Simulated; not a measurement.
The system is CuO.

```
Cu O
1.0
     0.18960   -2.17229   -2.04314
    -2.01972    0.10630   -1.95984
     2.38320    2.28584   -4.38944
Cu O
2 2
Direct
  0.45623 0.53069 0.48541
  0.97428 0.98587 0.02436
  0.80166 0.74472 0.73928
  0.26782 0.23873 0.25095
```

The cell comes from a database or a generator and needn't be the stable form of this composition.

The cell isn't the ideal one: all atoms moved at random, sigma 0.1 Å a component, cell strained at random, sigma 0.1.

Base run:

| Item | Value |
| --- | --- |
| Program | unnamed code |
| Functional | r2SCAN |
| Potentials or basis | built-in PAW |
| Cutoff | 500 eV (not typed: the program's choice for these potentials) |
| k mesh | 10 × 10 × 5 |
| Occupations | fermi-dirac, width 0.05 eV |
| Spin | no spin polarisation |
| Hubbard terms | Cu d U = 6 eV |

Its results: band gap on the k mesh none (metal or under the smearing width); pressure -7.4 GPa; largest force 1.619 eV/Å.

Task: After a change of settings the same cell gave: band gap on the k mesh none (metal or under the smearing width); pressure -8.8 GPa; largest force 1.626 eV/Å. Which change was it?
A. hubbard terms from Cu d U = 6 eV to Cu d U = 8 eV
B. hubbard terms from Cu d U = 6 eV to Cu d U = 4 eV
C. hubbard terms from Cu d U = 6 eV to none; hubbard projectors from ortho-atomic (the default) to none

Result: B.

Caveats: the run has no spin polarisation; U without spin polarisation on a metal has little footing; the PAW data sets come from PBE, with cores solved anew for the run's functional, which leaves a small shift of forces and pressure; forces of over 1 eV/Å show positions far from the minimum, so gaps and moduli don't describe the material at rest.

Wall time of the runs with 4 atoms in the input: r2SCAN band structure, 56 s; r2SCAN+U band structure (7 runs), 63 to 80 s each. They ran on 2 threads of Arm Neoverse V1. Launch command: `dft run input.yaml --threads 2 --pin off --max-ram 5632MiB --backend cpu --events-out ev --progress --plain --runs-dir out`. Each time covers all that its run computed. The hosts were shared, and the program was a development build.
